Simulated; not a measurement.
# LiPd (P-6m2): convergence with k mesh

Aim: find how far k mesh must go before the results for LiPd settle, at PBE. This setting moves, with any that are tied to it; all else stays.

Everything below comes from runs of the program. Logs are shortened: lines on timing, memory, paths and dates and some standing lists are left out, and cuts for length are marked.

**1. The crystal as given**

It takes space group P-6m2 (No. 187, hexagonal). The conventional cell has a = 2.767 Å, b = 2.767 Å, c = 4.131 Å, α = 90.00°, β = 90.00°, γ = 120.00°. Pd (site symmetry -6m2) is surrounded by 6 Li at 2.61 Å and 6 Pd at 2.77 Å. Li (site symmetry -6m2) is surrounded by 6 Pd at 2.61 Å and 6 Li at 2.77 Å.

**2. With k mesh 2 × 2 × 1**

Input file input.yaml:

```yaml
crystal:
  lattice:
    - [2.7673, 0.0, 0.0]
    - [-1.38365, 2.3965520999, 0.0]
    - [0.0, 0.0, 4.1306]
  atoms:
    - { symbol: Pd, position: [0.3333333333, 0.6666666667, 0.5] }
    - { symbol: Li, position: [0.0, 0.0, 0.0] }
kpoints:
  mp_grid: { grid: [2, 2, 1] }
scf:
  occupations: { method: fermi_dirac, width: 0.05 }
hamiltonian:
  xc: pbe
  pseudopotentials: { kind: all_electron, lapw: { basis_error: 0.001 } }
output:
  forces: true
  stress: true
  eigenvalues: true
```

Potentials or basis: all-electron LAPW, scalar-relativistic.

Started as:

```
dft run input.yaml --threads 1 --pin off --max-ram 3072MiB --backend cpu --events-out ev --progress --plain --runs-dir out
```

Wall time 4.8 s (1 thread of Intel Xeon at 2.50GHz (Skylake/Cascade Lake), shared host); peak memory 0.25 GiB.

Results:

```yaml
Free_energy: -137510.5785 eV
Pressure: 18.0 GPa
Band_gap_on_the_k_mesh: none (metal or under the smearing width)
```

**3. With k mesh 4 × 4 × 2**

Edit input.yaml of step 2 so:

```diff
@@ -9,3 +9,3 @@
 kpoints:
-  mp_grid: { grid: [2, 2, 1] }
+  mp_grid: { grid: [4, 4, 2] }
 scf:
```

Potentials or basis: all-electron LAPW, scalar-relativistic.

Started as:

```
dft run input.yaml --threads 1 --pin off --max-ram 3072MiB --backend cpu --events-out ev --progress --plain --runs-dir out
```

Run time: 8.1 s. Hardware: 1 thread of Intel Xeon at 2.50GHz (Skylake/Cascade Lake), shared host; peak memory 0.26 GiB.

What came out:

```
Free energy            : -137512.2272 eV
Pressure               : 4.0 GPa
Band gap on the k mesh : none (metal or under the smearing width)
```

**4. With k mesh 6 × 6 × 4**

Edit input.yaml of step 3 so:

```diff
@@ -9,3 +9,3 @@
 kpoints:
-  mp_grid: { grid: [4, 4, 2] }
+  mp_grid: { grid: [6, 6, 4] }
 scf:
```

Started as:

```
dft run input.yaml --threads 1 --pin off --max-ram 3072MiB --backend cpu --events-out ev --progress --plain --runs-dir out
```

It took 17 s on 1 thread of Intel Xeon at 2.50GHz (Skylake/Cascade Lake), shared host; peak memory 0.28 GiB.

What came out:

- Free energy: -137512.2908 eV
- Pressure: 2.1 GPa
- Band gap on the k mesh: none (metal or under the smearing width)

**5. With k mesh 7 × 7 × 5**

Edit input.yaml of step 4 so:

```diff
@@ -9,3 +9,3 @@
 kpoints:
-  mp_grid: { grid: [6, 6, 4] }
+  mp_grid: { grid: [7, 7, 5] }
 scf:
```

Started as:

```
dft run input.yaml --threads 1 --pin off --max-ram 3072MiB --backend cpu --events-out ev --progress --plain --runs-dir out
```

Run time: 21 s. Hardware: 1 thread of Intel Xeon at 2.50GHz (Skylake/Cascade Lake), shared host; peak memory 0.28 GiB.

Results:

- Free energy: -137512.2093 eV
- Pressure: 2.7 GPa
- Band gap on the k mesh: none (metal or under the smearing width)

**6. With k mesh 9 × 9 × 6**

Edit input.yaml of step 5 so:

```diff
@@ -9,3 +9,3 @@
 kpoints:
-  mp_grid: { grid: [7, 7, 5] }
+  mp_grid: { grid: [9, 9, 6] }
 scf:
```

Potentials or basis: all-electron LAPW, scalar-relativistic.

Started as:

```
dft run input.yaml --threads 1 --pin off --max-ram 3072MiB --backend cpu --events-out ev --progress --plain --runs-dir out
```

Run time: 29 s. Hardware: 1 thread of Intel Xeon at 2.50GHz (Skylake/Cascade Lake), shared host; peak memory 0.31 GiB.

What came out:

- Free energy: -137512.2608 eV
- Pressure: 2.7 GPa
- Band gap on the k mesh: none (metal or under the smearing width)

**7. With k mesh 11 × 11 × 7**

Edit input.yaml of step 6 so:

```diff
@@ -9,3 +9,3 @@
 kpoints:
-  mp_grid: { grid: [9, 9, 6] }
+  mp_grid: { grid: [11, 11, 7] }
 scf:
```

Started as:

```
dft run input.yaml --threads 1 --pin off --max-ram 3072MiB --backend cpu --events-out ev --progress --plain --runs-dir out
```

It took 41 s on 1 thread of Intel Xeon at 2.50GHz (Skylake/Cascade Lake), shared host; peak memory 0.34 GiB.

What came out:

| Property | Result |
| --- | --- |
| Free energy | -137512.2439 eV |
| Pressure | 2.6 GPa |
| Band gap on the k mesh | none (metal or under the smearing width) |

**8. With k mesh 13 × 13 × 8**

Edit input.yaml of step 7 so:

```diff
@@ -9,3 +9,3 @@
 kpoints:
-  mp_grid: { grid: [11, 11, 7] }
+  mp_grid: { grid: [13, 13, 8] }
 scf:
```

Started as:

```
dft run input.yaml --threads 1 --pin off --max-ram 3072MiB --backend cpu --events-out ev --progress --plain --runs-dir out
```

Run time: 56 s. Hardware: 1 thread of Intel Xeon at 2.50GHz (Skylake/Cascade Lake), shared host; peak memory 0.39 GiB.

The run converged. Its results:

```
Free energy            : -137512.2313 eV
Pressure               : 2.7 GPa
Band gap on the k mesh : none (metal or under the smearing width)
```

**9. With k mesh 16 × 16 × 10**

Edit input.yaml of step 8 so:

```diff
@@ -9,3 +9,3 @@
 kpoints:
-  mp_grid: { grid: [13, 13, 8] }
+  mp_grid: { grid: [16, 16, 10] }
 scf:
```

Potentials or basis: all-electron LAPW, scalar-relativistic.

Started as:

```
dft run input.yaml --threads 1 --pin off --max-ram 3072MiB --backend cpu --events-out ev --progress --plain --runs-dir out
```

The program printed:

```text
Warning: RAYON_NUM_THREADS=1 ignored (pool sized by the plan → 1); use --threads N
LAPW: plane waves up to 8.313 Å⁻¹, error target 1.0e-3 eV per atom; small_component_spin mean_spin; Li in spheres of 1.228 Å, 3 of its electrons in bands, Dirac shells []; Pd in spheres of 1.384 Å, 28 of its electrons in bands, Dirac shells [] (how accurate: hamiltonian.pseudopotentials.lapw.basis_error, Limitations)
Engine: dft, x86_64-unknown-linux-gnu
Pseudopotentials: kind: all_electron
Pseudopotential: Pd, LAPW, valence charge 28, lapw/all_electron/scalar/gaussian/Pd, Koelling and Harmon's equation, gaussian nucleus
Pseudopotential: Li, LAPW, valence charge 3, lapw/all_electron/scalar/gaussian/Li, Koelling and Harmon's equation, gaussian nucleus
Functional definition: PBE
  parameter kappa = 0.804
  parameter beta = 0.06672455060314922
  exchange = pbe_x(kappa = kappa, mu = beta*pi^2/3)
  correlation = pbe_c(beta = beta)
Crystal: 2 atoms, lattice volume = 27.394 Å³
Basis set: ecut = 263.2822114121177 eV, 287 PW (Γ), exchange–correlation at level 2
Bands: 20, of which v1, the nominal top of the filled ones, is band 16 counted from 1 (15 counted from 0)
Symmetry: 12 space group operations
Space group: P-6m2 (ITA 187), of the structure as read, at distance tolerance 3.0e-5 Å
k-points: 180 of 2560 (time reversal used)
Non-local potential: Pd, projectors of the file, none
Non-local potential: Li, projectors of the file, none
Initial density: superposition of atomic densities (chi_scale 0.1, normalization cell, long waves kept (reshape's long-wave potential 0.00 eV rms))
Initial wavefunctions: plane waves of lowest kinetic energy (no species holds an atomic orbital)
Functional: x = pbe(κ = 0.804, μ = 0.2195149727645171), c = pbe(β = 0.06672455060314922)
iter 1 solved again at ethr=1.50e-2 eV; its pass at ethr=1.00e-1 eV (dr2=4.66e0 eV) is discarded
SCF iter   1: F=—  HF=-137514.812042 eV  |F-HF|=—  |Δ(HF+E_count)|=         —  Δρ=8.59e-2  dr2=4.67e0  ethr=1.50e-2  ⟨swp⟩=2.0  Hψ=22899  notcnv=0
preconditioner: auto → none  [metal: Δε(μ)=0.040 eV  Ē_g=9.018 eV  σ=0.050 eV  W_gap=0.20  n_scr=8 (ndim 8)  ℏωp=23.5 eV  f_vac=0.000  D(μ)=1.08/eV (n_scr^D=8)  sad-step TF]
SCF iter   2: F=—  HF=-137514.572150 eV  |F-HF|=—  |Δ(HF+E_count)|=   2.40e-1  Δρ=3.82e-2  dr2=7.74e-1  ethr=1.50e-2  ⟨swp⟩=3.0  Hψ=10157  notcnv=0
iter 3 solved again at ethr=2.11e-4 eV; its pass at ethr=2.50e-3 eV (dr2=6.55e-2 eV) is discarded
SCF iter   3: F=—  HF=-137512.290553 eV  |F-HF|=—  |Δ(HF+E_count)|=    2.28e0  Δρ=8.46e-3  dr2=6.55e-2  ethr=2.11e-4  ⟨swp⟩=2.0  Hψ=17471  notcnv=0
SCF iter   4: F=—  HF=-137512.241251 eV  |F-HF|=—  |Δ(HF+E_count)|=         —  Δρ=4.46e-3  dr2=5.92e-3  ethr=2.11e-4  ⟨swp⟩=2.1  Hψ=10632  notcnv=0
the basis was enlarged: its passes take 220.1 KiB over the memory plan, 1 of 1 planned eigensolver slots
SCF iter   5: F=—  HF=-137512.240334 eV  |F-HF|=—  |Δ(HF+E_count)|=   9.17e-4  Δρ=5.78e-4  dr2=1.18e-4  ethr=1.91e-5  ⟨swp⟩=2.1  Hψ=10084  notcnv=0
SCF iter   6: F=—  HF=-137512.240157 eV  |F-HF|=—  |Δ(HF+E_count)|=   1.77e-4  Δρ=1.39e-4  dr2=1.12e-5  ethr=3.80e-7  ⟨swp⟩=2.7  Hψ=10009  notcnv=0
SCF iter   7: F=—  HF=-137512.240155 eV  |F-HF|=—  |Δ(HF+E_count)|=   1.85e-6  Δρ=5.31e-5  dr2=1.67e-6  ethr=3.60e-8  ⟨swp⟩=2.0  Hψ=9844  notcnv=0
SCF iter   8: F=-137512.240154 eV  HF=-137512.240154 eV  |F-HF|=1.05e-7  |Δ(HF+E_count)|=   7.32e-7  Δρ=1.01e-5  dr2=8.09e-8  ethr=5.39e-9  ⟨swp⟩=2.0  Hψ=9844  notcnv=0
SCF 1 converged in 8 iterations: F = -137512.240154 eV  dr2 = 8.09e-8
SCF converged after 8 iterations
Free energy (F): -137512.240154 eV
Harris-Foulkes:  -137512.240154 eV  (|F-HF|=1.05e-7)
Internal energy: -137512.234145 eV  (E = F + TS)
E sigma→0 (E₀):  -137512.237149 eV
Entropy (-TS):   -0.006009 eV (-3.005 meV/atom)
Fermi energy:    12.710718 eV
--- Per-component energies (eV) ---
  E_band       = -3434.753287
  E_kinetic    = 143501.588282
  E_xc         = -3974.811623
  E_electrostatic = -277039.010804  (all electrons and nuclei)
  E_smearing   = -0.006009  (= −TS)
  E_closure    = 0.000000  (closes the sum)
  E_atoms      = -137505.746714  (free atoms, spherical and without spin; not in F)
  Σ components = -137512.240154   (vs F -137512.240154, Δ=0.00e0)
  Basis errors (estimates in eV, not in F): energy 1.8e-4 per atom: plane waves 1.2e-4 (6.4e-5 summed), levels above the bands 2.8e-102, relativity 3.2e-8, radial functions 5.8e-5, core shells 4.6e-8; eigenvalues (radial functions only) 2.0e-6; not estimated: angular momenta, meshes, grids; target (lapw.basis_error) 1.0e-3; muffin-tin radii Li 1.228 Å, Pd 1.384 Å
--- Forces (eV/Å), atoms counted from 1 ---
  atom   1  Pd     0.00000000    -0.00000000     0.00000000
  atom   2  Li    -0.00000000     0.00000000     0.00000000
  max |Σ_I F_I| component: 2.31e-18 eV/Å
--- Stress (GPa, compression-positive) ---
        3.077863       0.000000      -0.000000
        0.000000       3.077863      -0.000000
       -0.000000      -0.000000       1.784526
  P = ⅓ Tr σ = 2.6468 GPa (26.468 kbar)
--- Band table (eV; the first three rows and the last of 180) ---
  k-point 0: bands = ["-311.5945", "-311.5736", "-311.5736", "-311.5679", "-311.5679", "-71.3243", "-37.0446", "-36.9077", "-36.9077", "-32.8604", "6.8368", "8.8586", "10.1963", "10.1963", "11.6826", "11.6826", "14.0158", "20.4707", "29.1880", "29.1880"]
  k-point 1: bands = ["-311.5945", "-311.5736", "-311.5736", "-311.5679", "-311.5679", "-71.3243", "-37.0451", "-36.9077", "-36.9077", "-32.8599", "6.8767", "8.9005", "10.1977", "10.1977", "11.6776", "11.6776", "13.7051", "20.8993", "29.1984", "29.1984"]
  k-point 2: bands = ["-311.5945", "-311.5736", "-311.5736", "-311.5679", "-311.5679", "-71.3242", "-37.0462", "-36.9077", "-36.9077", "-32.8586", "6.9815", "9.0387", "10.2013", "10.2013", "11.6643", "11.6643", "12.9605", "21.9944", "29.2075", "29.2075"]
  k-point 179: bands = ["-311.5945", "-311.5736", "-311.5736", "-311.5679", "-311.5679", "-71.2863", "-37.1332", "-37.0971", "-37.0020", "-32.8171", "9.3894", "9.7420", "9.8943", "10.2374", "11.1268", "15.6457", "18.3198", "18.4301", "20.2653", "20.6495"]
```

It took 89 s on 1 thread of Intel Xeon at 2.50GHz (Skylake/Cascade Lake), shared host; peak memory 0.49 GiB.

Results:

```
Free energy            : -137512.2402 eV
Pressure               : 2.6 GPa
Band gap on the k mesh : none (metal or under the smearing width)
```

**10. The series at a glance**

```tsv
k mesh	energy less the tightest run, at zero smearing (meV/atom)	pressure (GPa)	SCF cycles	CPU time (s)	peak memory (GiB)
2 × 2 × 1	843.16	17.96	10	4.6	0.25
4 × 4 × 2	9.58	4.02	9	7.9	0.26
6 × 6 × 4	-25.90	2.11	11	17	0.28
7 × 7 × 5	15.21	2.71	12	20	0.28
9 × 9 × 6	-10.49	2.66	9	28	0.31
11 × 11 × 7	-1.63	2.57	10	40	0.34
13 × 13 × 8	5.30	2.69	8	55	0.39
16 × 16 × 10	0.00	2.65	8	88	0.49
```

Against the tightest run, the pressure stays within 0.1 GPa from 7 × 7 × 5 on. Not settled before the last step: the energy (to 1 meV/atom). Meshes of other sizes hit other points, so gaps and Fermi surfaces needn't settle smoothly. The tightest run that finished is the yardstick and may itself not be fully converged.
